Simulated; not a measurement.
# SnS2: the cost of one run

Program: an electronic-structure code. Level of theory: DFT PBE+D3(BJ), scalar-relativistic, plane waves, PAW. These are calculated values, not measurements.

3 further runs of the same task are left out: 3 set aside as unsound or not needed.

### Step 1. The system as given

It takes space group P-3m1 (No. 164, trigonal). Conventional cell: a = 3.624 Å, b = 3.624 Å, c = 5.859 Å, α = 90.00°, β = 90.00°, γ = 120.00°. Mg (site symmetry -3m) is surrounded by 6 Cl at 2.50 Å. Cl (site symmetry 3m) is surrounded by 3 Mg at 2.50 Å.

Coordinates:

```
Mg Cl
1.0
     3.62370    0.00000    0.00000
    -1.81185    3.13822    0.00000
     0.00000    0.00000    5.85860
Mg Cl
1 2
Direct
  0.00000 0.00000 0.00000
  0.33333 0.66667 0.23500
  0.66667 0.33333 0.76500
```

This cell was relaxed beforehand with the same method: volume 22.21 Å³/atom, gap on the mesh 5.54 eV.

### Step 2. The film's bulk: SnS2

Relaxed beforehand at this level: -2610.1332 eV/atom, gap on the mesh 1.23 eV.

```cif
data_structure
_symmetry_space_group_name_H-M 'P-3m1'
_symmetry_Int_Tables_number 164
_cell_length_a 3.6698
_cell_length_b 3.6698
_cell_length_c 5.7998
_cell_angle_alpha 90.000
_cell_angle_beta 90.000
_cell_angle_gamma 120.000
_cell_volume 67.65
loop_
_atom_site_label
_atom_site_type_symbol
_atom_site_symmetry_multiplicity
_atom_site_Wyckoff_symbol
_atom_site_fract_x
_atom_site_fract_y
_atom_site_fract_z
_atom_site_occupancy
Sn1 Sn 1 a 0.00000 0.00000 0.00000 1
S1 S 2 d 0.33333 0.66667 0.25485 1
```


### Step 3. The film's bulk on the base's lattice

The (001) plane of SnS2 is fitted to the (001) plane of MgCl2, a strain of -1.3 % along x and -1.3 % along y; the third vector and the atoms relax.

Contents of input.yaml:

```yaml
crystal:
  lattice:
    - [3.6237027993, 0.0, 0.0]
    - [-1.8118513996, 3.1382186799, 0.0]
    - [0.0, 0.0, 5.8885545601]
  atoms:
    - { symbol: Sn, position: [0.0, 0.0, 0.0] }
    - { symbol: S, position: [0.3333333333, 0.6666666667, 0.2548468392] }
    - { symbol: S, position: [0.6666666667, 0.3333333333, 0.7451531608] }
basis:
  ecutwfc: 420
kpoints:
  mp_grid: { grid: [9, 9, 5] }
hamiltonian:
  xc: pbe
  dispersion: d3bj
scf:
  occupations: { method: gaussian, width: 0.02 }
output:
  forces: true
  stress: true
  eigenvalues: true
relax:
  adjacent_minimum: "off"
  f_tol: 0.01
  max_steps: 50
  cell: { fix: [a, b, gamma], stress_tol: 0.1 }
```

Q: Estimate wall time and peak memory on 1 thread of an Arm CPU, shared host.

About 14 s, with a peak of 0.36 GiB.
